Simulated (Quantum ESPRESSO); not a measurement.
The system is SiO2.

```
CELL_PARAMETERS angstrom
4.91497 0.00000 0.00000
-2.45748 4.25649 0.00000
0.00000 0.00000 5.43130
ATOMIC_POSITIONS crystal
Si 0.46891 0.00000 0.33333
Si 0.00000 0.46891 0.66667
Si 0.53109 0.53109 0.00000
O 0.85583 0.58661 0.88178
O 0.73078 0.14417 0.54844
O 0.41339 0.26922 0.21511
O 0.14417 0.73078 0.45156
O 0.58661 0.85583 0.11822
O 0.26922 0.41339 0.78489
```

The cell comes from a database or a generator and needn't be the stable form of this composition.

| Item | Value |
| --- | --- |
| Program | Quantum ESPRESSO 7.5 |
| Task | single point |
| Functional | PBE |
| Potentials or basis | SSSP 1.3 efficiency PBE |
| Cutoff | 748 eV |
| Density cutoff | 5987 eV |
| k mesh | 6 × 6 × 5 |
| Occupations | fermi-dirac, width 0.05 eV |
| Spin | no spin polarisation |

On this cell: pressure 6.0 GPa; largest force 0.314 eV/Å; band gap on the k mesh 5.95 eV, indirect (least direct gap 6.26 eV).

The same run follows on a disturbed copy (atoms moved at random, drawn with an rms of 0.05 Å):

```
Si O
1.0
     4.91497    0.00000    0.00000
    -2.45748    4.25649    0.00000
     0.00000    0.00000    5.43130
Si O
3 6
Direct
  0.47258 0.00540 0.33255
  0.99837 0.47103 0.66430
  0.52779 0.53689 0.00276
  0.85753 0.60656 0.88538
  0.73066 0.14649 0.54703
  0.40259 0.26428 0.21508
  0.14973 0.72301 0.44494
  0.58375 0.85276 0.12073
  0.26534 0.40471 0.78643
```

Q: What changes?

A: The energy moves by +14.6 meV/atom; pressure 5.4 GPa; largest force 2.002 eV/Å; band gap on the k mesh 5.84 eV, indirect (least direct gap 6.14 eV).

Forces on the atoms (eV/Å):
```
Si  -0.562 -0.426 -0.160
Si   0.035  0.503  1.542
Si   0.443 -1.551 -0.427
O    1.470 -0.565 -1.235
O    0.195 -0.117  0.488
O   -0.077  0.407 -0.109
O   -0.447  0.181  0.034
O   -0.241  1.458  0.228
O   -0.817  0.111 -0.362
```

Stress tensor (GPa, compression positive):
```
4.17 0.53 0.81
0.53 7.50 0.83
0.81 0.83 4.47
```

Caveats: an odd mesh through Γ misses points on the zone boundary, where band edges often lie.

Run times: of two timed runs behind this (PBE single point; inputs of 9 atoms), the shorter took 1.9 min of wall time and the longer 5.1 min, on one thread of Arm Neoverse V2. Launch command of the longer: `OMP_NUM_THREADS=1 pw.x -in pw.in > pw.out`. The hosts were shared with other jobs, which can slow a run.
